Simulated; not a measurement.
# ³⁹K fingerprints of the forms of KCaF₃

Level of theory: DFT, r2SCAN, plane waves and PAW, scalar-relativistic, 500 eV cutoff. Q(³⁹K) = 60.30 mb, I = 3/2. The cells come from the Materials Project (computed, not necessarily observed phases), with the atoms as given. Calculated pressures reach 2 GPa in size in them. Spin–orbit coupling is left out.

Task: Rank the structures by their largest ³⁹K |C_Q|, smallest first.
A.
KCaF3
```cif
data_KCaF3
_symmetry_space_group_name_H-M 'P2_1/m'
_symmetry_Int_Tables_number 11
_cell_length_a 6.2247
_cell_length_b 8.8741
_cell_length_c 6.2726
_cell_angle_alpha 90.000
_cell_angle_beta 90.392
_cell_angle_gamma 90.000
loop_
_atom_site_label
_atom_site_type_symbol
_atom_site_symmetry_multiplicity
_atom_site_Wyckoff_symbol
_atom_site_fract_x
_atom_site_fract_y
_atom_site_fract_z
K1 K 2 e 0.0004 0.2500 0.4698
K3 K 2 e 0.5027 0.2500 0.9755
Ca5 Ca 2 a 0.0000 0.5000 0.0000
Ca7 Ca 2 d 0.5000 0.5000 0.5000
F9 F 2 e 0.0647 0.2500 0.0381
F11 F 2 e 0.4310 0.2500 0.4967
F13 F 4 f 0.3002 0.5232 0.7992
F17 F 4 f 0.7976 0.4576 0.7027
```
B.
KCaF3
Space group Pnma (No. 62); a = 6.2206, b = 8.7158, c = 6.1278 Å.

```csv
site,Wyckoff,site symmetry,x,y,z
K,4c,.m.,0.0397,0.2500,0.4912
Ca,4a,-1,0.0000,0.0000,0.0000
F9,8d,1,0.2919,0.4570,0.2067
F17,4c,.m.,0.9715,0.2500,0.9183
```

Result: B (1.81 MHz), A (2.71 MHz).

Cost: of two timed runs behind this (inputs of 20 atoms), the shorter took 49 s of wall time and the longer 89 s, on one thread of AMD EPYC 9R45 (Zen 5) or Arm Neoverse V2. Launch command: `dft run input.yaml --threads 1 --pin off --max-ram 2560MiB --backend cpu --events-out ev --progress --plain --runs-dir out`. The hosts were shared, so the times are rough. The program was a development build.
